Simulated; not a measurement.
ZrS: what symmetry allows forces and stress to be

```
CELL_PARAMETERS angstrom
3.73038 0.11030 0.00000
0.11030 3.49036 0.00000
0.00000 0.00000 6.30009
ATOMIC_POSITIONS crystal
Zr 0.00000 0.50000 0.19119
Zr 0.50000 0.00000 0.80881
S 0.00000 0.50000 0.68338
S 0.50000 0.00000 0.31662
```

Computed with DFT PBE, scalar-relativistic, plane waves, PAW.

Cutoff 420 eV; k points 10×10×6 on the computed 4-atom cell (Γ-centred); Gaussian smearing, width 0.10 eV; no spin polarisation.

This distorted cell has space group P2/c, with 4 operations.

Without a calculation: in which directions can each atom feel a force?

A force must be left unchanged by every operation that keeps its atom in place, so it lies in the space that those operations leave fixed. Atoms that the group maps onto each other feel forces of one size.
```tsv
atom	site symmetry	operations at the site	equivalent to atom	allowed force (Cartesian)
Zr1	2	2	1	along (0.00, 0.00, 1.00)
Zr2	2	2	1	along (0.00, 0.00, 1.00)
S3	2	2	3	along (0.00, 0.00, 1.00)
S4	2	2	3	along (0.00, 0.00, 1.00)
```

That leaves 2 independent force components of 12. A relaxation in this cell that keeps the symmetry moves the atoms in these directions alone.

And the stress tensor?

It must be invariant under the point group, which leaves 4 independent components: yz, xz vanish.

Do the computed values obey this?

Yes. Forces (eV/Å):
```
Zr1  0.000  0.000 -0.298
Zr2  0.000  0.000  0.298
S3   0.000  0.000  0.159
S4   0.000  0.000 -0.159
```

Stress (GPa, compression positive, xx yy zz yz xz xy): -11.84 -5.99 -10.58 0.00 0.00 -6.02. The program imposes the same operations on density, forces and stress, so this confirms the analysis and is no independent test of the calculation.

The PBE single point behind this (4 atoms in its input) took 8.6 s of wall time on one thread (processor not recorded). The program was a development build.
